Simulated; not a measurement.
# Tuning gaps by epitaxial strain

Plane-wave DFT, PBEsol, scalar-relativistic PAW potentials, cutoff 420 eV, no spin-orbit coupling; no spin polarisation. Equal strain along a and b of the conventional cell, c and the atoms relaxed; gaps sought over the whole zone.

| crystal | strain: gap (eV) |
| --- | --- |
| ZnO (P6_3mc) | -6.0 %: 0.588; -4.0 %: 0.633; -2.0 %: 0.672; +0.0 %: 0.704; +2.0 %: 0.723; +4.0 %: 0.731; +6.0 %: 0.748 |
| BeS (F-43m) | -4.5 %: 2.382; -3.0 %: 2.568; -1.5 %: 2.742; +0.0 %: 2.908; +1.5 %: 2.721; +3.0 %: 2.555; +4.5 %: 2.410 |
| ZnSe (F-43m) | -6.0 %: 1.184; -4.0 %: 1.224; -2.0 %: 1.241; +0.0 %: 1.239; +2.0 %: 1.074; +4.0 %: 0.923; +6.0 %: 0.784 |
| SnO₂ (P4_2/mnm) | -4.5 %: 1.353; -3.0 %: 1.203; -1.5 %: 1.058; +0.0 %: 0.920; +1.5 %: 0.797; +3.0 %: 0.696; +4.5 %: 0.620 |
| Cu₂O (Pn-3m) | -3.0 %: 0.494; -2.0 %: 0.520; -1.0 %: 0.542; +0.0 %: 0.561; +1.0 %: 0.509; +2.0 %: 0.460; +3.0 %: 0.414 |

What are the slopes on either side of zero strain, and why can they differ?

ZnO (P6_3mc) +16 and +10; BeS (F-43m) +111 and -125; ZnSe (F-43m) -1 and -83; SnO₂ (P4_2/mnm) -92 and -82; Cu₂O (Pn-3m) +19 and -52 meV per % (over the first step on the compressive side, then on the tensile side; a positive slope means the gap grows as the plane is stretched). The slope drops from the first side to the second in BeS (F-43m), ZnSe (F-43m), Cu₂O (Pn-3m). The gap is the smallest distance between any valence top and conduction valley, so its slope drops where another pair takes over. In BeS (F-43m), ZnSe (F-43m), Cu₂O (Pn-3m) the shear part of the strain lowers the cubic symmetry and splits a degenerate band edge or a set of equal valleys, and whichever member moves into the gap sets it on each side of zero. Relaxations kept the strained cell's symmetry, so distortions at large strain weren't sought, and coherent films seldom hold more than 2 to 3 %. Splitting by shear is how strain cuts scattering and transport mass in Si and Ge channels; masses under strain weren't computed. The slope of one pair of band edges is as a rule more reliable than the Kohn–Sham gap, while the strain at which pairs cross shifts with the functional.

Cost: about 30 core-minutes for the runs cited, on Arm Neoverse V1, Intel Xeon 6975P-C (Granite Rapids), Intel Xeon Platinum 8488C (Sapphire Rapids) (shared hosts).